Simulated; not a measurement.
All numbers below come from an electronic-structure code, DFT PBE, scalar-relativistic, plane waves, PAW, and for the lanthanide a 4f-in-core norm-conserving potential. Cutoff 630 eV, Γ-centred meshes of about 0.25 Å⁻¹ or finer for metals and 0.3 Å⁻¹ for insulators (2π included), Gaussian smearing. No spin polarisation.

This relaxed DyCu cell comes from a structure search over trial cells.

```
Dy Cu
1.0
     3.46224    0.00000    0.00000
     0.00000    3.46224    0.00000
     0.00000    0.00000    3.46224
Dy Cu
1 1
Direct
  0.50000 0.50000 0.50000
  0.00000 0.00000 0.00000
```

**Question.** Does it survive phonon and random-displacement tests?

**Answer.** As far as tested, yes. The phonons on a 4×4×4 q mesh of the computed 2-atom cell show no imaginary mode. (Phonon run: 16×16×16 k mesh, Gaussian smearing of 0.10 eV.) After random moves of the atoms it relaxes back. The optical modes at Γ lie at 136 cm⁻¹. The cell is of the caesium chloride type. Dy has 8 Cu at 3.00 Å and 6 Dy at 3.46 Å; Cu has 8 Dy at 3.00 Å and 6 Cu at 3.46 Å. It has the structure into which a cell as deposited in COD relaxes.

Phonons of metals hang on the k mesh and the smearing.

The lanthanide is trivalent by construction, without f bands, f moments or other valences.

Wall-clock times, where recorded: PBE cell relaxation (3 runs, 2 atoms), 38 to 39 s each on one thread; PBE phonon run, 25 min on 3 threads. They ran on Arm Neoverse V2. The times give a sense of scale, and aren't a controlled comparison. The hosts were shared with other jobs. The program was a development build.
